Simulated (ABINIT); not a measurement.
# Ag (Fm-3m) in ABINIT: further runs

Aim: see how the results for Ag move with the level of theory and the settings. Levels: PBE+D4+U, PBE+D3(BJ)+U, r2SCAN, PBEsol. Tasks: relaxation of the atoms, single point.

Everything below comes from runs of ABINIT 10.8.3 (patched build). Logs are shortened: lines on timing, memory, paths and dates and some standing lists are left out, and cuts for length are marked. The log counts tension as positive stress, the text compression.

## (1) Starting point

Symmetry: Fm-3m, No. 225, cubic system. The conventional cell has a = 4.085 Å, b = 4.085 Å, c = 4.085 Å, α = 90.00°, β = 90.00°, γ = 90.00°. Ag (site symmetry m-3m) is surrounded by 12 Ag at 2.89 Å.

## (2) Relaxation of the atoms, PBE+D4+U (cell strained at random at fixed volume)

run.py

```python
import json, os
import numpy as np
from ase.optimize import BFGS
from ase.units import GPa
from ase.calculators.mixing import SumCalculator
from dftd4.ase import DFTD4
from ase.calculators.abinit import Abinit, AbinitProfile
from ase import Atoms

atoms = Atoms(['Ag'],
              cell=[[0.024424, 2.05155, 2.036246], [2.08511, 0.022725, 2.037945], [2.077857, 2.045997, 0.029978]],
              scaled_positions=[[0.045235, -0.068805, 0.020761]],
              pbc=True)

profile = AbinitProfile(command='abinit', pp_paths=[os.path.abspath('pseudos')])
params = dict(
    pps='pawxml', xc='PBE',
    chksymtnons=0,
    tolsym=1e-05,
    ecut=462.5936,
    pawecutdg=925.1871,
    kptopt=1,
    ngkpt=[8, 8, 8],
    nshiftk=1,
    shiftk=[0.0, 0.0, 0.0],
    ixc=11,
    nband=10,
    occopt=3,
    tsmear=0.1,
    usepawu=1,
    nstep=100,
    tolvrs=1e-09,
    npulayit=2,
    prtwf=0,
    prtden=0,
    raw=['lpawu 2', 'upawu 1.0 eV', 'jpawu 0.7 eV'],
)

atoms.calc = SumCalculator([Abinit(profile=profile, directory='run', **params), DFTD4(method='pbe')])
opt = BFGS(atoms, trajectory='opt.traj')
converged = opt.run(fmax=0.03, steps=30)
print('converged', converged)
print('cell (A)', np.round(atoms.cell[:], 5).tolist())
energy = atoms.get_potential_energy()
forces = atoms.get_forces()
stress = atoms.get_stress()
print(f'energy {energy:.6f} eV')
print('forces (eV/A)')
print(np.round(forces, 5))
print('stress (GPa, Voigt, tension positive)', np.round(stress / GPa, 4))
json.dump(dict(energy=energy, forces=forces.tolist(), stress=stress.tolist(), cell=atoms.cell.tolist(), frac=atoms.get_scaled_positions(wrap=False).tolist()), open('results.json', 'w'))
```

Potentials or basis: JTH PAW PBE v2.0.

The run is started by

```
$ python run.py
```

The log of the run:

```text
Step          Energy          fmax
BFGS:    0    -1040.445245        0.000000
converged True
cell (A) [[0.02442, 2.05155, 2.03625], [2.08511, 0.02272, 2.03794], [2.07786, 2.046, 0.02998]]
energy -1040.445245 eV
forces (eV/A)
[[ 0. -0. -0.]]
stress (GPa, Voigt, tension positive) [-0.0919 -0.523  -0.7107  0.5633  0.716   0.4289]
```

abinit.in:

```text
chksymtnons 0
ecut 462.5936 eV
ixc 11
kptopt 1
natom 1
nband 10
ngkpt
8 8 8
npulayit 2
nshiftk 1
nsppol 1
nstep 100
occopt 3
pawecutdg 925.1871 eV
prtden 0
prtwf 0
shiftk
0.0 0.0 0.0
tolsym 1e-05
tolvrs 1e-09
tsmear 0.1 eV
usepawu 1
lpawu 2
upawu 1.0 eV
jpawu 0.7 eV
#Definition of the unit cell
acell
1.00000000000000 1.00000000000000 1.00000000000000 Angstrom
rprim
0.02442400000000 2.05155000000000 2.03624600000000
2.08511000000000 0.02272500000000 2.03794500000000
2.07785700000000 2.04599700000000 0.02997800000000
chkprim 0 # Allow non-primitive cells
#Definition of the atom types
ntypat 1
znucl 47
#Enumerate different atomic species
typat
 1
pseudos "./pseudos/Ag.GGA_PBE-JTH.xml"
#Definition of the atoms
xcart
-0.18750388858824 0.25268513396396 -0.08974091043414
chkexit 1 # abinit.exit file in the running directory terminates after the current SCF
```

abinit.abo:

```text
.Version 10.8.3 of ABINIT
 Symmetries : space group P-1 (#  2); Bravais aP (primitive triclinic)
================================================================================
 Values of the parameters that define the memory need of the present run
     intxc =       0    ionmov =       0      iscf =      17    lmnmax =      18
     lnmax =       6     mgfft =      24  mpssoang =       3    mqgrid =    3001
     natom =       1  nloc_mem =       2    nspden =       1   nspinor =       1
    nsppol =       1      nsym =       2    n1xccc =       1    ntypat =       1
    occopt =       3   xclevel =       2
       mpw =         394          nfft =       13824          nkpt =         260
 PAW method is used; the additional fine FFT grid is defined by:
   mgfftf=        30    nfftf =     27000
================================================================================
================================================================================

--------------------------------------------------------------------------------
------------- Echo of variables that govern the present computation ------------
--------------------------------------------------------------------------------
 -outvars: echo values of preprocessed input variables --------
            acell      1.8897261259E+00  1.8897261259E+00  1.8897261259E+00 Bohr
              amu      1.07868200E+02
          chkexit           1
          chkprim           0
      chksymtnons           0
             ecut      1.70000012E+01 Hartree
                       outvar_i_n : Printing only first  50 k-points.
              ixc          11
            jpawu      2.57245255E-02 Hartree
                       outvar_i_n : Printing only first  50 k-points.
         kptrlatt        8    0    0      0    8    0      0    0    8
          kptrlen      4.30940131E+01
            lpawu           2
            natom           1
            nband          10
            ngfft          24      24      24
          ngfftdg          30      30      30
             nkpt         260
         npulayit           2
            nstep         100
             nsym           2
           ntypat           1
                       prtocc : prtvol=0, do not print more k-points.
           occopt           3
        pawecutdg      3.39999988E+01 Hartree
         pawxcdev           0
           prtden           0
            prtwf           0
            rprim      2.4424000000E-02  2.0515500000E+00  2.0362460000E+00
                       2.0851100000E+00  2.2725000000E-02  2.0379450000E+00
                       2.0778570000E+00  2.0459970000E+00  2.9978000000E-02
          spgroup           2
           tolvrs      1.00000000E-09
           tsmear      3.67493222E-03 Hartree
            typat      1
            upawu      3.67493222E-02 Hartree
          usepawu           1
           useylm           1
                       outvars : Printing only first  50 k-points.
           xangst     -9.9222784729E-02  1.3371521434E-01 -4.7488844655E-02
            xcart     -1.8750388859E-01  2.5268513396E-01 -8.9740910434E-02
             xred      4.5234999998E-02 -6.8804999997E-02  2.0760999999E-02
            znucl       47.00000

================================================================================

 chkinp: Checking input parameters for consistency.

================================================================================
== DATASET  1 ==================================================================

--- !DatasetInfo
iteration_state: {dtset: 1, }
dimensions: {natom: 1, nkpt: 260, mband: 10, nsppol: 1, nspinor: 1, nspden: 1, mpw: 394, }
cutoff_energies: {ecut:  17.0, pawecutdg:  34.0, }
electrons: {nelect:   1.10000000E+01, charge:   0.00000000E+00, occopt:   3.00000000E+00, tsmear:   3.67493222E-03, }
meta: {optdriver: 0, ionmov: 0, optcell: 0, iscf: 17, paral_kgb: 0, }
...

 Exchange-correlation functional for the present dataset will be:
  GGA: Perdew-Burke-Ernzerhof functional - ixc=11
[... 84 lines left out ...]
- [  2.47349324E-05,   1.95159087E-05,  -1.93051027E-04, ]
pressure_GPa:   5.4145E+00
xred      :
- [  4.5235E-02,  -6.8805E-02,   2.0761E-02, Ag]
cartesian_forces: # hartree/bohr
- [ -0.00000000E+00,  -0.00000000E+00,  -0.00000000E+00, ]
force_length_stats: {min:   0.00000000E+00, max:   0.00000000E+00, mean:   0.00000000E+00, }
...

 Integrated electronic density in atomic spheres:
 ------------------------------------------------
 Atom  Sphere_radius  Integrated_density
    1        2.51516          9.82563945

 ---------- DFT+U DATA ---------------------------------------------------

 ====== For Atom     1, occupations for correlated orbitals. lpawu =   2

 == Occupation matrix for correlated orbitals:

 Up component only...
     0.90765   -0.00043   -0.00036   -0.00040    0.00002
    -0.00043    0.90555    0.00048   -0.00022   -0.00082
    -0.00036    0.00048    0.91751    0.00039    0.00048
    -0.00040   -0.00022    0.00039    0.90697    0.00069
     0.00002   -0.00082    0.00048    0.00069    0.91644

================================================================================

 ----iterations are completed or convergence reached----

 Mean square residual over all n,k,spin=   92.099E-10; max=  17.203E-06
 reduced coordinates (array xred) for    1 atoms
       0.045234999998     -0.068804999997      0.020760999999
 rms dE/dt=  0.0000E+00; max dE/dt=  0.0000E+00; dE/dt below (all hartree)
    1       0.000000000000      0.000000000000      0.000000000000

 cartesian coordinates (angstrom) at end:
    1     -0.09922278472928     0.13371521433699    -0.04748884465522

 cartesian forces (hartree/bohr) at end:
    1     -0.00000000000000    -0.00000000000000    -0.00000000000000
 frms,max,avg= 0.0000000E+00 0.0000000E+00   0.000E+00  0.000E+00  0.000E+00 h/b

 cartesian forces (eV/Angstrom) at end:
    1     -0.00000000000000    -0.00000000000000    -0.00000000000000
 frms,max,avg= 0.0000000E+00 0.0000000E+00   0.000E+00  0.000E+00  0.000E+00 e/A
 length scales=  1.889726125908  1.889726125908  1.889726125908 bohr
              =  1.000000000000  1.000000000000  1.000000000000 angstroms
 Fermi (or HOMO) energy (hartree) =   0.13775   Average Vxc (hartree)=  -0.45236
 Eigenvalues (hartree) for nkpt= 260  k points:
 kpt#   1, nband= 10, wtk=  0.00195, kpt=  0.0000  0.0000  0.0000 (reduced coord)
  -0.14396   -0.04181   -0.03747   -0.03434   -0.00226    0.00253    0.75470    0.86492
   0.88459    0.89478
      occupation numbers for kpt#   1
   2.00000    2.00000    2.00000    2.00000    2.00000    2.00000    0.00000    0.00000
   0.00000    0.00000
 prteigrs : prtvol=0 or 1, do not print more k-points.

--- !EnergyTerms
iteration_state     : {dtset: 1, }
comment             : Components of total free energy in Hartree
kinetic             :  1.01064246774728E+01
hartree             :  6.07348138805086E+00
xc                  : -1.22683476474783E+01
Ewald energy        : -3.59262137291740E+01
psp_core            :  3.86651193118103E+00
local_psp           : -1.54990503239113E+01
PAW spherical_terms :  5.43285438017413E+00
internal            : -3.82143393236847E+01
'-kT*entropy'       : -4.46373688203175E-04
total_energy        : -3.82147856973730E+01
total_energy_eV     : -1.03987729391861E+03
...

--- !EnergyTermsDC
iteration_state     : {dtset: 1, }
comment             : '"Double-counting" decomposition of free energy'
band_energy         : -2.21060055241402E-01
Ewald energy        : -3.59262137291740E+01
psp_core            :  3.86651193118103E+00
xc_dc               : -1.44518108954322E+01
PAW spherical_terms :  8.51823310272485E+00
internal            : -3.82143396459417E+01
'-kT*entropy'       : -4.46373688203175E-04
total_energy_dc     : -3.82147860196299E+01
total_energy_dc_eV  : -1.03987730268766E+03
...

--- !EnergyTermsWithPAWCore
iteration_state     : {dtset: 1, }
comment             : 'Components of total free energy, including PAW core contributions'
Total energy        : -5.31612813875763E+03
Total energy DC     : -5.31612813907989E+03
Total energy (eV)   : -1.44659216116862E+05
Total energy DC (eV): -1.44659216125631E+05
...

 Cartesian components of stress tensor (hartree/bohr^3)
  sigma(1 1)= -1.72273048E-04  sigma(3 2)=  1.95159087E-05
  sigma(2 2)= -1.86782885E-04  sigma(3 1)=  2.47349324E-05
  sigma(3 3)= -1.93051027E-04  sigma(2 1)=  1.47917989E-05

-Cartesian components of stress tensor (GPa)         [Pressure=  5.4145E+00 GPa]
- sigma(1 1)= -5.06844807E+00  sigma(3 2)=  5.74177857E-01
- sigma(2 2)= -5.49534221E+00  sigma(3 1)=  7.27726835E-01
- sigma(3 3)= -5.67975730E+00  sigma(2 1)=  4.35189750E-01

== END DATASET(S) ==============================================================
================================================================================

 -outvars: echo values of variables after computation  --------
            acell      1.8897261259E+00  1.8897261259E+00  1.8897261259E+00 Bohr
           etotal     -3.8214786020E+01
            fcart     -0.0000000000E+00 -0.0000000000E+00 -0.0000000000E+00
            rprim      2.4424000000E-02  2.0515500000E+00  2.0362460000E+00
                       2.0851100000E+00  2.2725000000E-02  2.0379450000E+00
                       2.0778570000E+00  2.0459970000E+00  2.9978000000E-02
           strten     -1.7227304834E-04 -1.8678288521E-04 -1.9305102681E-04
                       1.9515908692E-05  2.4734932380E-05  1.4791798948E-05
           xangst     -9.9222784729E-02  1.3371521434E-01 -4.7488844655E-02
             xred      4.5234999998E-02 -6.8804999997E-02  2.0760999999E-02
 Calculation completed.
```

It took 44 s on 1 thread of Intel Xeon Platinum 8259CL at 2.50GHz (Skylake/Cascade Lake), shared host; peak memory 0.13 GiB.

What came out:

| Quantity | Value |
| --- | --- |
| Free energy | -1040.4453 eV |
| Pressure after relaxing | 0.4 GPa |
| Band gap on the k mesh | none (metal or under the smearing width) |
| Valence electrons inside the program's atomic spheres | Ag 9.83 (radii [1.331] Å) |
| Dispersion energy per atom | -0.568 eV |

Final structure:
```yaml
crystal:
  lattice:
    - [0.02442, 2.05155, 2.03625]
    - [2.08511, 0.02272, 2.03795]
    - [2.07786, 2.04600, 0.02998]
  atoms:
    - { symbol: Ag, position: [0.04523, 0.93119, 0.02076] }
```

Levels at points of the mesh, in eV from the Fermi level:
| k point | band 4 | band 5 | band 6 | band 7 | band 8 | band 9 |
| --- | --- | --- | --- | --- | --- | --- |
| (0.00, 0.00, 0.00) | -4.68 | -3.81 | -3.68 | 16.79 | 19.79 | 20.32 |
| (0.50, 0.00, 0.00) | -2.96 | -2.92 | -0.25 | 3.76 | 15.74 | 17.94 |
| (0.00, 0.50, 0.00) | -3.00 | -2.89 | -0.26 | 3.74 | 15.84 | 18.01 |
| (0.50, 0.50, 0.00) | -2.77 | -2.70 | 1.91 | 7.08 | 10.58 | 10.89 |
| (0.00, 0.00, 0.50) | -3.00 | -2.88 | -0.20 | 3.84 | 15.78 | 17.98 |
| (0.50, 0.00, 0.50) | -2.79 | -2.68 | 1.78 | 6.89 | 10.59 | 11.16 |
| (0.00, 0.50, 0.50) | -2.76 | -2.73 | 1.51 | 6.51 | 10.90 | 11.42 |
| (0.50, 0.50, 0.50) | -2.99 | -2.95 | -0.42 | 3.44 | 16.04 | 18.38 |

Eigenvalues of the final occupation matrices:
```csv
site,spin,trace,eigenvalues
atom 1,1,4.55,0.91 0.91 0.91 0.92 0.92
```

Caveat: the relaxation stopped at its first step, so nothing moved; the log and the count of SCF iterations are those of the last ABINIT call alone; U without spin polarisation on a metal has little footing; pairwise dispersion overbinds metals, which lowers pressure and volume; the U is typed as a test and isn't derived for this compound.

## (3) Single point, PBE+D3(BJ)+U

run.abi

```
# Pseudopotentials
pp_dirpath "./"
pseudos "Ag.GGA_PBE-JTH.xml"

# Structure
acell 3*1.0 Angstrom
rprim
     0.0000000000     2.0427500000     2.0427500000
     2.0427500000     0.0000000000     2.0427500000
     2.0427500000     2.0427500000     0.0000000000
ntypat 1
znucl 47
natom 1
typat 1
xred
     0.0000000000     0.0000000000     0.0000000000

# Plane-wave basis
ecut 462.593566 eV
pawecutdg 34.0

# k points
kptopt 2
ngkpt 11 11 11
nshiftk 1
shiftk 0.5 0.5 0.5
chksymbreak 0

# Exchange and correlation
ixc 11
vdw_xc 7

# Bands and occupations
nband 10
occopt 3
tsmear 0.05 eV

# DFT+U
usepawu 1
lpawu 2
upawu 1.0 eV
jpawu 0.0 eV
dmatpuopt 1
usedmatpu 5
dmatpawu
    1.00000   0.00000   0.00000   0.00000   0.00000
    0.00000   1.00000   0.00000   0.00000   0.00000
    0.00000   0.00000   1.00000   0.00000   0.00000
    0.00000   0.00000   0.00000   1.00000   0.00000
    0.00000   0.00000   0.00000   0.00000   0.50000

# Spin
nsym 1

# SCF cycle
nstep 80
tolvrs 1.0e-7
diemix 0.3

# Output
iomode 3
prtwf 0
prtden 0
prteig 0
prtebands 0
enunit 2
```

Potentials or basis: JTH PAW PBE v2.0.

The run is started by

```
$ abinit run.abi > log 2>&1
```

Run time: 2.6 min. Hardware: 1 thread of Intel Xeon Platinum 8259CL at 2.50GHz (Skylake/Cascade Lake), shared host; peak memory 0.2 GiB.

The run converged, but a check on its numbers failed (symmetry, net force, bounds or a known fault of this set-up), so they aren't taken as properties of the crystal.

Caveat: the result breaks the symmetry of the cell; the run breaks the cell's symmetry a little; U without spin polarisation on a metal has little footing; pairwise dispersion overbinds metals, which lowers pressure and volume; the U is typed as a test and isn't derived for this compound.

(Continued in part 2 of 2.)
